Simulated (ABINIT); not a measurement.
# Cu (Fm-3m) in ABINIT: settings compared

One crystal, Cu, is run at these levels: PBE, BLYP, LDA, HCTH407, LDA-PZ; tasks: band structure, equation of state.

Everything below comes from runs of ABINIT 10.8.3 (patched build). Logs are shortened: lines on timing, memory, paths and dates and some standing lists are left out, and cuts for length are marked. The log counts tension as positive stress, the text compression.

## 1. The structure

The structure is cubic, space group Fm-3m (No. 225). Conventional cell: a = 3.615 Å, b = 3.615 Å, c = 3.615 Å, α = 90.00°, β = 90.00°, γ = 90.00°. Cu (site symmetry m-3m) is surrounded by 12 Cu at 2.56 Å.

## 2. Band structure, PBE

Contents of run.abi:

```
ndtset 2

pp_dirpath "./"
pseudos "Cu.upf"

acell 3*1.0
rprim
     0.0000000000     3.4156799703     3.4156799703
     3.4156799703     0.0000000000     3.4156799703
     3.4156799703     3.4156799703     0.0000000000
ntypat 1
znucl 29
natom 1
typat 1
xcart
     0.0000000000     0.0000000000     0.0000000000

ecut 46.0

ixc 11

occopt 3
tsmear 0.05 eV

nstep 100

iomode 3
prtwf 0
prteig 0
prtebands 0
enunit 1
prtden1 1

kptopt1 1
ngkpt1 13 13 13
nshiftk1 1
shiftk1 0.0 0.0 0.0
nband1 14
tolvrs1 1.0e-10

iscf2 -2
getden2 1
nband2 18
nbdbuf2 2
tolwfr2 1.0e-12
kptopt2 -9
ndivsm2 8
prteig2 1
prtvol2 -3
kptbounds2
     0.0000000000     0.0000000000     0.0000000000
     0.5000000000     0.0000000000     0.5000000000
     0.5000000000     0.2500000000     0.7500000000
     0.3750000000     0.3750000000     0.7500000000
     0.0000000000     0.0000000000     0.0000000000
     0.5000000000     0.5000000000     0.5000000000
     0.6250000000     0.2500000000     0.6250000000
     0.5000000000     0.2500000000     0.7500000000
     0.5000000000     0.5000000000     0.5000000000
     0.3750000000     0.3750000000     0.7500000000
```

Potentials or basis: PseudoDojo NC SR PBE v0.5 standard.

The run is started by

```sh
$ abinit run.abi > log 2>&1
```

run.abo:

```text
.Version 10.8.3 of ABINIT
 DATASET    1 : space group Fm -3 m (#225); Bravais cF (face-center cubic)
================================================================================
 Values of the parameters that define the memory need for DATASET  1.
     intxc =       0    ionmov =       0      iscf =       7    lmnmax =       6
     lnmax =       6     mgfft =      30  mpssoang =       3    mqgrid =    3001
     natom =       1  nloc_mem =       1    nspden =       1   nspinor =       1
    nsppol =       1      nsym =      48    n1xccc =    2501    ntypat =       1
    occopt =       3   xclevel =       2
       mpw =        1219          nfft =       27000          nkpt =          84
================================================================================
================================================================================

 DATASET    2 : space group Fm -3 m (#225); Bravais cF (face-center cubic)
================================================================================
 Values of the parameters that define the memory need for DATASET  2.
     intxc =       0    ionmov =       0      iscf =      -2    lmnmax =       6
     lnmax =       6     mgfft =      30  mpssoang =       3    mqgrid =    3001
     natom =       1  nloc_mem =       1    nspden =       1   nspinor =       1
    nsppol =       1      nsym =      48    n1xccc =    2501    ntypat =       1
    occopt =       3   xclevel =       2
       mpw =        1243          nfft =       27000          nkpt =         139
================================================================================
================================================================================

--------------------------------------------------------------------------------
------------- Echo of variables that govern the present computation ------------
--------------------------------------------------------------------------------
 -outvars: echo values of preprocessed input variables --------
            acell      1.0000000000E+00  1.0000000000E+00  1.0000000000E+00 Bohr
              amu      6.35460000E+01
             ecut      4.60000000E+01 Hartree
           enunit           1
           getden1          0
           getden2          1
             iscf1          7
             iscf2         -2
              ixc          11
           jdtset        1    2
           kptopt1          1
           kptopt2         -9
         kptrlatt       13    0    0      0   13    0      0    0   13
          kptrlen1     6.27965122E+01
          kptrlen2     3.00000000E+01
            natom           1
            nband1         14
            nband2         18
           nbdbuf1          0
           nbdbuf2          2
           ndtset           2
           ndivsm1          0
           ndivsm2          8
            ngfft          30      30      30
[... 1183 lines left out ...]
lattice_vectors:
- [  0.0000000,   3.4156800,   3.4156800, ]
- [  3.4156800,   0.0000000,   3.4156800, ]
- [  3.4156800,   3.4156800,   0.0000000, ]
lattice_lengths: [   4.83050,    4.83050,    4.83050, ]
lattice_angles: [ 60.000,  60.000,  60.000, ] # degrees, (23, 13, 12)
lattice_volume:   7.9700586E+01
convergence: {deltae:  0.000E+00, res2:  0.000E+00, residm:  9.990E-13, diffor:  0.000E+00, }
etotal    :  -1.89611297E+02
entropy   :   0.00000000E+00
fermie    :   3.73907224E-01
cartesian_stress_tensor: null
pressure_GPa: null
xred      :
- [  0.0000E+00,   0.0000E+00,   0.0000E+00, Cu]
cartesian_forces: null
force_length_stats: {min: null, max: null, mean: null, }
...

 Integrated electronic density in atomic spheres:
 ------------------------------------------------
 Atom  Sphere_radius  Integrated_density
    1        2.00000         17.35089674
================================================================================

 ----iterations are completed or convergence reached----

 Mean square residual over all n,k,spin=   40.968E-14; max=  99.900E-14
 reduced coordinates (array xred) for    1 atoms
       0.000000000000      0.000000000000      0.000000000000

 cartesian coordinates (angstrom) at end:
    1      0.00000000000000     0.00000000000000     0.00000000000000
 length scales=  1.000000000000  1.000000000000  1.000000000000 bohr
              =  0.529177210544  0.529177210544  0.529177210544 angstroms
 Eigenvalues (   eV  ) for nkpt= 139  k points:
 kpt#   1, nband= 18, wtk=  1.00000, kpt=  0.0000  0.0000  0.0000 (reduced coord)
-102.60303  -59.94921  -59.94921  -59.94921    0.54334    7.01668    7.01668    7.01668
   7.86487    7.86487   32.60638   35.18847   35.18847   35.18847   37.61839   37.61839
  37.61839   41.42874
 kpt#   2, nband= 18, wtk=  1.00000, kpt=  0.0217  0.0000  0.0217 (reduced coord)
-102.60294  -59.94969  -59.94940  -59.94940    0.56639    7.00965    7.02222    7.02222
   7.85849    7.86743   32.51762   34.88042   34.88042   35.08460   37.75631   37.93852
  37.93852   41.51538
 kpt#   3, nband= 18, wtk=  1.00000, kpt=  0.0435  0.0000  0.0435 (reduced coord)
-102.60268  -59.95115  -59.94997  -59.94997    0.63540    6.98871    7.03880    7.03880
   7.83954    7.87504   32.27699   34.21087   34.21087   34.79781   38.14425   38.64397
  38.64397   41.66199
 kpt#   4, nband= 18, wtk=  1.00000, kpt=  0.0652  0.0000  0.0652 (reduced coord)
-102.60226  -59.95354  -59.95091  -59.95091    0.74997    6.95432    7.06632    7.06632
   7.80859    7.88757   31.93854   33.42858   33.42858   34.38262   38.72762   39.48486
  39.48486   41.39097
 kpt#   5, nband= 18, wtk=  1.00000, kpt=  0.0870  0.0000  0.0870 (reduced coord)
[... 525 lines left out ...]
   8.34829   13.59405   14.70062   19.60741   26.16277   29.61936   41.67276   44.05339
  45.02864   49.75036
 kpt# 137, nband= 18, wtk=  1.00000, kpt=  0.3929  0.3929  0.7143 (reduced coord)
-102.58524  -60.03220  -60.01332  -59.97974    5.83062    6.03545    7.06479    7.86307
   8.34908   14.08853   14.90600   18.73444   25.75237   29.47471   40.71938   44.94643
  45.92254   49.75229
 kpt# 138, nband= 18, wtk=  1.00000, kpt=  0.3839  0.3839  0.7321 (reduced coord)
-102.58500  -60.03230  -60.01425  -59.98111    5.77832    5.98561    7.16168    7.94117
   8.35940   14.39112   15.19809   18.08665   25.39059   29.34812   39.76166   45.71021
  46.77151   49.95050
 kpt# 139, nband= 18, wtk=  1.00000, kpt=  0.3750  0.3750  0.7500 (reduced coord)
-102.58484  -60.03412  -60.01276  -59.98228    5.71411    5.94470    7.26224    7.99892
   8.38149   14.27764   15.68467   17.78683   25.08090   29.23994   38.82709   46.28075
  47.47776   50.40698

== END DATASET(S) ==============================================================
================================================================================

 -outvars: echo values of variables after computation  --------
            acell      1.0000000000E+00  1.0000000000E+00  1.0000000000E+00 Bohr
           etotal1    -1.8961129669E+02
            fcart1    -0.0000000000E+00 -0.0000000000E+00 -0.0000000000E+00
            rprim      0.0000000000E+00  3.4156799703E+00  3.4156799703E+00
                       3.4156799703E+00  0.0000000000E+00  3.4156799703E+00
                       3.4156799703E+00  3.4156799703E+00  0.0000000000E+00
           strten1    -4.7993105888E-05 -4.7993105888E-05 -4.7993105888E-05
                       0.0000000000E+00  0.0000000000E+00  0.0000000000E+00
 Calculation completed.
```

Wall time 53 s (1 thread of Intel Xeon 6975P-C (Granite Rapids), shared host); peak memory 0.11 GiB.

Results:

| Property | Result |
| --- | --- |
| Free energy | -5159.5862 eV |
| Pressure | 1.4 GPa |
| Band gap on the k mesh | none (metal or under the smearing width) |
| Valence electrons inside the program's atomic spheres | Cu 17.35 (radii [1.0584] Å) |

Levels at the corners of the path, in eV from the Fermi level:
| point | band 6 | band 7 | band 8 | band 9 | band 10 | band 11 | band 12 | band 13 |
| --- | --- | --- | --- | --- | --- | --- | --- | --- |
| Γ | -3.16 | -3.16 | -3.16 | -2.31 | -2.31 | 22.43 | 25.01 | 25.01 |
| X | -4.58 | -1.75 | -1.59 | -1.59 | 1.22 | 6.91 | 12.82 | 12.82 |
| W | -3.69 | -3.69 | -2.36 | -1.59 | 5.98 | 5.98 | 8.12 | 8.53 |
| K | -4.23 | -2.91 | -2.18 | -1.79 | 4.10 | 5.51 | 7.61 | 14.91 |
| Γ | -3.16 | -3.16 | -3.16 | -2.31 | -2.31 | 22.43 | 25.01 | 25.01 |
| L | -3.19 | -3.19 | -1.74 | -1.74 | -1.27 | 3.56 | 20.91 | 21.81 |
| U | -4.23 | -2.91 | -2.18 | -1.79 | 4.10 | 5.51 | 7.61 | 14.91 |
| W | -3.69 | -3.69 | -2.36 | -1.59 | 5.98 | 5.98 | 8.12 | 8.53 |
| L | -3.19 | -3.19 | -1.74 | -1.74 | -1.27 | 3.56 | 20.91 | 21.81 |
| K | -4.23 | -2.91 | -2.18 | -1.79 | 4.10 | 5.51 | 7.61 | 14.91 |

## 3. Band structure, BLYP

Edit run.abi of step 2 so:

```diff
@@ -1,3 +1,5 @@
+# Datasets: ground state, then fixed potential
 ndtset 2
 
+# Pseudopotentials
 pp_dirpath "./"
@@ -5,7 +7,8 @@
 
-acell 3*1.0
+# Structure
+acell 4.8305009387 4.8305009387 4.8305009387
 rprim
-     0.0000000000     3.4156799703     3.4156799703
-     3.4156799703     0.0000000000     3.4156799703
-     3.4156799703     3.4156799703     0.0000000000
+     0.0000000000     0.7071067812     0.7071067812
+     0.7071067812     0.0000000000     0.7071067812
+     0.7071067812     0.7071067812     0.0000000000
 ntypat 1
@@ -17,11 +20,16 @@
 
+# Plane-wave basis
 ecut 46.0
 
-ixc 11
+# Exchange and correlation
+ixc -106131
 
+# Bands and occupations
 occopt 3
-tsmear 0.05 eV
+tsmear 0.00183747
 
+# SCF cycle
 nstep 100
 
+# Output
 iomode 3
@@ -33,2 +41,3 @@
 
+# Dataset 1
 kptopt1 1
@@ -40,2 +49,3 @@
 
+# Dataset 2: bands along G-X-W-K-G-L-U-W-L-K
 iscf2 -2
@@ -46,5 +56,4 @@
 kptopt2 -9
-ndivsm2 8
+ndivsm2 5
 prteig2 1
-prtvol2 -3
 kptbounds2
```

Potentials or basis: PseudoDojo NC SR PBE v0.4.1 standard.

The run is started by

```sh
$ abinit run.abi > log 2>&1
```

Wall time 41 s (1 thread of Intel Xeon 6975P-C (Granite Rapids), shared host); peak memory 0.11 GiB.

The run converged. Its results:

* Free energy: -5156.3176 eV
* Pressure: 8.4 GPa
* Band gap on the k mesh: none (metal or under the smearing width)
* Valence electrons inside the program's atomic spheres: Cu 17.38 (radii [1.0584] Å)

Levels at the corners of the path, in eV from the Fermi level:
```csv
point,band 7,band 8,band 9,band 10,band 11,band 12
Γ,-3.26,-3.26,-2.41,-2.41,22.78,24.90
X,-1.84,-1.68,-1.68,1.29,6.87,12.75
W,-3.76,-2.45,-1.68,6.02,6.02,8.23
K,-2.98,-2.27,-1.88,4.15,5.54,7.53
Γ,-3.26,-3.26,-2.41,-2.41,22.78,24.90
L,-3.29,-1.82,-1.82,-1.11,3.45,21.33
U,-2.98,-2.27,-1.88,4.15,5.54,7.53
W,-3.76,-2.45,-1.68,6.02,6.02,8.23
L,-3.29,-1.82,-1.82,-1.11,3.45,21.33
K,-2.98,-2.27,-1.88,4.15,5.54,7.53
```

Caveat: the potentials were made for another functional, which shifts forces and pressure.

## 4. Equation of state, LDA

Contents of run.abi:

```
# Datasets: one volume each
ndtset 7
getwfk -1
scalecart1 3*0.9795861087
scalecart2 3*0.9864848297
scalecart3 3*0.9932883884
scalecart4 3*1.0000000000
scalecart5 3*1.0066227096
scalecart6 3*1.0131594038
scalecart7 3*1.0196128224

# Pseudopotentials
pp_dirpath "./"
pseudos "Cu.hgh"

# Structure
acell 2.556191014 2.556191014 2.556191014 Angstrom
rprim
     0.0000000000     0.7071067812     0.7071067812
     0.7071067812     0.0000000000     0.7071067812
     0.7071067812     0.7071067812     0.0000000000
ntypat 1
znucl 29
natom 1
typat 1
xred
     0.0000000000     0.0000000000     0.0000000000

# Plane-wave basis
ecut 16.0

# k points
kptopt 1
ngkpt 13 13 13
nshiftk 1
shiftk 0.0 0.0 0.0

# Exchange and correlation
ixc 7

# Bands and occupations
nband 5
occopt 3
tsmear 0.00183747

# SCF cycle
nstep 100
tolvrs 1.0e-10

# Output
iomode 3
prtwf 1
prtden 0
prteig 0
prtebands 0
```

Potentials or basis: HGH LDA.

The run is started by

```sh
$ abinit run.abi > log 2>&1
```

Wall time 7.1 s (1 thread of Intel Xeon 6975P-C (Granite Rapids), shared host); peak memory 0.11 GiB.

Results (log left out):

- Equilibrium volume: outside the volumes run

Energy against volume, from the lowest point:
```tsv
volume (Å³/atom)	energy (meV/atom)
11.102	0.00
11.338	119.42
11.574	235.60
11.810	348.61
12.047	458.54
12.283	565.46
12.519	669.47
```

Caveat: HGH potentials are hard and often keep d shells in the core, so these values are rough.

(Continued in part 2 of 2.)
